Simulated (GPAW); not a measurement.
The system is SnS.

```
Sn S
1.0
     0.00000    3.26514    3.26514
     3.26514    0.00000    3.26514
     3.26514    3.26514    0.00000
Sn S
1 1
Direct
  0.00000 0.00000 0.00000
  0.25000 0.25000 0.25000
```

Measurements of this composition are mostly on another form, of space group No. 62.

Base run:

- Program: GPAW 26.7.0
- Functional: LDA
- Potentials or basis: the program's PAW data sets (release 1.2.1) made for this functional
- Cutoff: 450 eV
- Basis: pw
- k mesh: 6 × 6 × 6
- Occupations: fermi-dirac, width 0.001 eV
- Spin: no spin polarisation

Its results: band gap on the k mesh 0.19 eV, indirect (least direct gap 0.64 eV); electronic dielectric tensor (diagonal) 10.19.

Q: After a change of settings the same cell gave: band gap on the k mesh, kohn-sham part alone 0.67 eV, indirect (least direct gap 1.06 eV); electronic dielectric tensor (diagonal) 7.05. Which change was it?
A. functional from LDA to PBEsol; potentials or basis from the program's PAW data sets (release 1.2.1) made for this functional to PAW data sets generated in the run's folder for this functional
B. functional from LDA to GLLB-SC
C. functional from LDA to AM05; potentials or basis from the program's PAW data sets (release 1.2.1) made for this functional to PAW data sets generated in the run's folder for this functional

A: B.

Caveats: the gap is small at this level, which inflates the dielectric constant; the long-wavelength limit can be off by a per cent or two; spin-orbit coupling is left out, which moves the levels of the heavy elements; a model potential gives levels but no total energy (some runs); response on these states lacks terms of the Hamiltonian (some runs).

Runs at the PBE level aren't shown here.

Timing: 4 timed runs behind this (inputs of 2 atoms) took 3.3 to 3.4 min of wall time each, on one thread of Arm Neoverse V2. The hosts were shared with other jobs, which can slow a run.
